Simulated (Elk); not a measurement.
CdSe and the effect of the functional

```yaml
crystal:
  lattice:
    - [4.30000, 0.00000, 0.00000]
    - [-2.15000, 3.72391, 0.00000]
    - [0.00000, 0.00000, 7.02000]
  atoms:
    - { symbol: Cd, position: [0.66667, 0.33333, 0.50000] }
    - { symbol: Cd, position: [0.33333, 0.66667, 0.00000] }
    - { symbol: Se, position: [0.66667, 0.33333, 0.88500] }
    - { symbol: Se, position: [0.33333, 0.66667, 0.38500] }
```

Kept alike: task band structure; k mesh 7 × 7 × 4; occupations fermi-dirac, width 0.05 eV; no spin polarisation. Program: Elk, all-electron APW+lo. The mesh is that of the run's cell of 4 atoms. No spin-orbit coupling.

| functional | band gap (eV) |
| --- | --- |
| LDA | 0.427 |
| PBEsol | 0.571 |
| TB-mBJ | 2.138 |

Spin-orbit coupling, left out here, moves the band edges of heavy atoms and can close or invert small gaps. Gaps are the smaller of the mesh's and the band path's.

The band gap runs from 0.427 (LDA) to 2.138 eV (TB-mBJ).

Wall times with 4 atoms in the input: PBEsol band structure, 87 s; LDA band structure, 90 s; TB-mBJ band structure, 7.4 min. They ran on 4 threads of Arm Neoverse V2. Launch command: `OMP_NUM_THREADS=4 elk`. This isn't a like-for-like benchmark. The hosts were shared, so the times are rough.
